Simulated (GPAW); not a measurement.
Crystal: BAs.

```
CELL_PARAMETERS angstrom
0.00000 2.38850 2.38850
2.38850 0.00000 2.38850
2.38850 2.38850 0.00000
ATOMIC_POSITIONS crystal
As 0.75000 0.75000 0.75000
B 0.00000 0.00000 0.00000
```

| Property | Result |
| --- | --- |
| Program | GPAW 26.7.0 |
| Task | relaxation of cell and atoms |
| Functional | revPBE |
| Dispersion | D4 |
| Potentials or basis | the program's PAW data sets (release 1.2.1) made for this functional |
| Cutoff | 800 eV |
| Basis | pw |
| k mesh | 10 × 10 × 10 |
| Occupations | fermi-dirac, width 0.05 eV |
| Spin | no spin polarisation |

At the start: pressure -3.6 GPa; volume 13.63 Å³/atom.

How do energy, volume and symmetry change on relaxing?

Over 3 steps the energy falls by 3.8 meV/atom and the volume is 13.26 Å³/atom (-2.7 %); space group F-43m (No. 216, to 0.05 Å).

The path:
| step | energy change (eV) | largest force (eV/Å) | pressure (GPa) | volume (Å³) |
| --- | --- | --- | --- | --- |
| 1 | 0.0000 | 0.0000 | -3.61 | 27.25 |
| 2 | -0.0034 | 0.0000 | -2.75 | 27.07 |
| 3 | -0.0076 | 0.0000 | 0.09 | 26.53 |

Final structure:
```
As B
1.0
     0.00000    2.36712    2.36712
     2.36712    0.00000    2.36712
     2.36712    2.36712    0.00000
As B
1 1
Direct
  0.75000 0.75000 0.75000
  0.00000 0.00000 0.00000
```

Caveat: the real-space grid changes only in steps as the cell moves.

The revPBE+D4 cell relaxation behind this (2 atoms in its input) took 44 s (wall time) on one thread of Intel Xeon 6975P-C (Granite Rapids). The host was shared with other jobs, which can slow a run.
